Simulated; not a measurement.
**PbS with Sn replacing Pb: field gradients at two levels of theory**

Cell: a supercell of PbS (space group Cmcm) built from a computed structure from the Materials Project (it need not be an observed phase), with the ions relaxed around the defect (PBE).

```cif
data_SnPb11S12
_symmetry_space_group_name_H-M 'Amm2'
_symmetry_Int_Tables_number 38
_cell_length_a 8.5586
_cell_length_b 12.4797
_cell_length_c 11.9826
_cell_angle_alpha 90.000
_cell_angle_beta 90.000
_cell_angle_gamma 90.000
loop_
_atom_site_label
_atom_site_type_symbol
_atom_site_symmetry_multiplicity
_atom_site_Wyckoff_symbol
_atom_site_fract_x
_atom_site_fract_y
_atom_site_fract_z
Sn Sn 2 b 0.5000 0.5000 0.6994
Pb2 Pb 2 a 0.0000 0.5000 0.7040
Pb3 Pb 4 e 0.5000 0.6680 0.2043
Pb4 Pb 4 d 0.0000 0.6662 0.2005
Pb7 Pb 4 c 0.7446 0.5000 0.9612
Pb9 Pb 8 f 0.7513 0.6668 0.4642
S13 S 2 b 0.5000 0.5000 0.4841
S14 S 2 a 0.0000 0.5000 0.4777
S15 S 4 e 0.5000 0.6667 0.9790
S16 S 4 d 0.0000 0.6677 0.9751
S19 S 4 c 0.7512 0.5000 0.1888
S21 S 8 f 0.7462 0.6642 0.6900
```

One atom of each set is listed; the run and its k-mesh use a cell of 24 atoms with edges of 8.65, 11.98, 8.56 Å.

First run. All values are calculated (DFT, PBE, plane waves and PAW, scalar-relativistic, 420 eV cutoff, Γ-centred 3×3×2 k-points, Fermi–Dirac smearing 0.01 eV), not measured.

| site | V_zz (10²¹ V/m²) | η |
| --- | --- | --- |
| Sn | -16.53 | 0.04 |
| Pb2 | -19.77 | 0.16 |
| Pb3 | -22.0 | 0.06 |
| Pb4 | -21.1 | 0.08 |
| Pb7 | -18.35 | 0.09 |
| Pb9 | -20.8 | 0.12 |
| S13 | 2.00 | 0.32 |
| S14 | -0.10 | 0.26 |
| S15 | -0.31 | 0.18 |
| S16 | -0.58 | 0.60 |
| S19 | 0.27 | 0.32 |
| S21 | 0.64 | 0.33 |

Second run. The same atoms and settings, except that the functional is r2SCAN and the cutoff is 500 eV.

(1) Given the first result, estimate the second.

Results:

(1) 

| site | V_zz | η | change of V_zz |
| --- | --- | --- | --- |
| Sn | -17.75 | 0.04 | -1.22 |
| Pb2 | -22.1 | 0.14 | -2.33 |
| Pb3 | -24.6 | 0.05 | -2.64 |
| Pb4 | -23.6 | 0.06 | -2.54 |
| Pb7 | -20.5 | 0.07 | -2.17 |
| Pb9 | -23.3 | 0.10 | -2.48 |
| S13 | 2.51 | 0.28 | +0.51 |
| S14 | 0.38 | 0.52 | – |
| S15 | -0.49 | 0.73 | -0.18 |
| S16 | 0.79 | 0.94 | – |
| S19 | -0.34 | 0.67 | – |
| S21 | 0.75 | 0.54 | +0.11 |

The largest change of V_zz along a kept axis is on Pb3, from -22.0 to -24.6. In per cent, |V_zz| changes by +7 on Sn, +12 on Pb, +17 to +25 on S (all sites that start above 0.5, bar those whose gradient vanishes or changes sign or whose main axis turns by over 40°). Where |V_zz| stays above 0.1 and the axes keep their order, η moves most on S21, from 0.33 to 0.54. On S15 V_xx and V_yy change places (or their axes turn by over 50°), so the two values of η hide a larger change. On S16, S19, S14 the largest principal value lies along another axis in the second run, so the two V_zz can't be compared directly. Isomer shifts (Sn against SnO₂, from the density at the nucleus and a line fitted to measured compounds for each functional; the lines scatter by about 0.1 mm/s, so smaller changes between functionals mean little): Sn 3.43 → 3.46 mm/s.

The defect repeats with the cell of 24 atoms, so it feels its images: sites between two images don't show the values beside a lone defect, and zeros or small values of η there can come from the images' arrangement. Pb and S carry a gradient in the pure host already, so the values there aren't the defect's effect alone. The relaxation keeps the site symmetry mm2 of the start, so the impurity can move only along its axis; a start off the site could end lower.
For the first run: Spin–orbit coupling is left out, which by the program's warning shifts gradients at and beside heavy atoms such as Pb by some per cent, and by up to a factor of two.
For the second run: Spin–orbit coupling is left out, which by the program's warning shifts gradients at and beside heavy atoms such as Pb by some per cent, and by up to a factor of two. With these PAW files V_zz is typically within 2 to 3 % of all-electron values, but misses above 10 % occur on Sn.

Of two timed runs behind this (inputs of 24 atoms), the shorter took 4.9 min of wall time and the longer 7 min, on one thread of Arm Neoverse V1. Launch command: `dft run input.yaml --threads 1 --pin off --max-ram 3072MiB --backend cpu --events-out ev --progress --plain --runs-dir out`. The machines were shared, and the program was a development build.
